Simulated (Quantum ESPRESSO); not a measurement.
CdO (Monteponite) under changes of volume

One of the cells (12.970 Å³/atom); the others are scaled copies at fixed shape and fractional positions:

```
Cd O
1.0
     0.00000    2.34950    2.34950
     2.34950    0.00000    2.34950
     2.34950    2.34950    0.00000
Cd O
1 1
Direct
  0.00000 0.00000 0.00000
  0.50000 0.50000 0.50000
```

| Property | Result |
| --- | --- |
| Program | Quantum ESPRESSO 7.5 |
| Functional | PBE |
| Potentials or basis | unnamed-code NC SR PBE |
| Cutoff | 1238 eV |
| Density cutoff | 4952 eV |
| k mesh | 10 × 10 × 10 |
| Occupations | fermi-dirac, width 0.05 eV |
| Spin | no spin polarisation |

```csv
volume (Å³/atom),energy over the lowest point (meV/atom),pressure (GPa)
12.191,64.45,16.9
12.451,40.32,12.8
12.710,?,?
12.970,10.14,5.9
13.229,2.83,3.0
13.488,0.00,0.4
13.748,1.17,-1.9
```

Question: What does the run at 12.710 Å³/atom give?

Answer: Energy over the lowest point 22.44 meV/atom; pressure 9.2 GPa.

Worked out: A Birch-Murnaghan fit of order 3 (a polynomial in V^(-2/3)) to the other rows has its minimum at 13.54 Å³/atom with B0 = V·E''(V) = 127 GPa and B' = 4.6. It gives 22.48 meV/atom at 12.710 Å³/atom, against the run's 22.44, and -dE/dV = 9.3 GPa, against 9.2.

Energies are extrapolated to zero smearing.

Time and hardware: 7 timed runs behind this (PBE single point; inputs of 2 atoms) needed 35 to 36 s of wall time each (median 35 s), on one thread of Arm Neoverse V2. Launch command: `OMP_NUM_THREADS=1 pw.x -in pw.in > pw.out`. The hosts were shared, so the times are rough.
